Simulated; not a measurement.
The system is VO2.

```xyz
3
Lattice="2.5121 -1.5336 0.0000 2.5121 1.5336 0.0000 -1.5529 0.0000 4.8032" Properties=species:S:1:pos:R:3 pbc="T T T"
V     0.0000    0.0000    0.0000
O     0.0740    0.0000    3.8374
O     3.3972    0.0000    0.9658
```

The cell comes from a database or a generator and needn't be the stable form of this composition.

Base run:

```yaml
Program: an electronic-structure code
Functional: r2SCAN
Potentials_or_basis: built-in PAW
Cutoff: "500 eV (not typed: the program's choice for these potentials)"
k_mesh: 10 × 10 × 6
Occupations: fermi-dirac, width 0.05 eV
Spin: collinear spin, ferromagnetic start
Starting_moments: "[2.0, 0.0, 0.0] μB"
```

Its results: band gap on the k mesh none (metal or under the smearing width); pressure -11.1 GPa; net moment 1.00 μB per cell; site moments V +0.85; O -0.05 μB; largest force 0.847 eV/Å.

Q: The run is repeated on the same cell with these changes: functional from r2SCAN to RPBE; cutoff from 500 eV (not typed: the program's choice for these potentials) to 420 eV (not typed: the program's choice for these potentials). What comes out?

A: Band gap on the k mesh none (metal or under the smearing width); pressure -3.1 GPa; net moment 1.00 μB per cell; site moments V +0.83; O -0.05 μB; largest force 0.319 eV/Å.

Caveats: semilocal functionals often make such compounds metallic where correlation or magnetic order opens a gap, which also shifts bond lengths; the PAW data sets come from PBE, with cores solved anew for the run's functional, which leaves a small shift of forces and pressure; the magnetic or orbital state may not be the lowest (some runs).

Wall time of the runs with 3 atoms in the input: RPBE band structure, 27 s; r2SCAN band structure, 63 s. They ran on 2 threads of Intel Xeon at 2.5 GHz (Skylake/Cascade Lake). Launch command: `dft run input.yaml --threads 2 --pin off --max-ram 5632MiB --backend cpu --events-out ev --progress --plain --runs-dir out`. Each time covers all that its run computed. The hosts were shared, so the times are rough. The program was a development build.
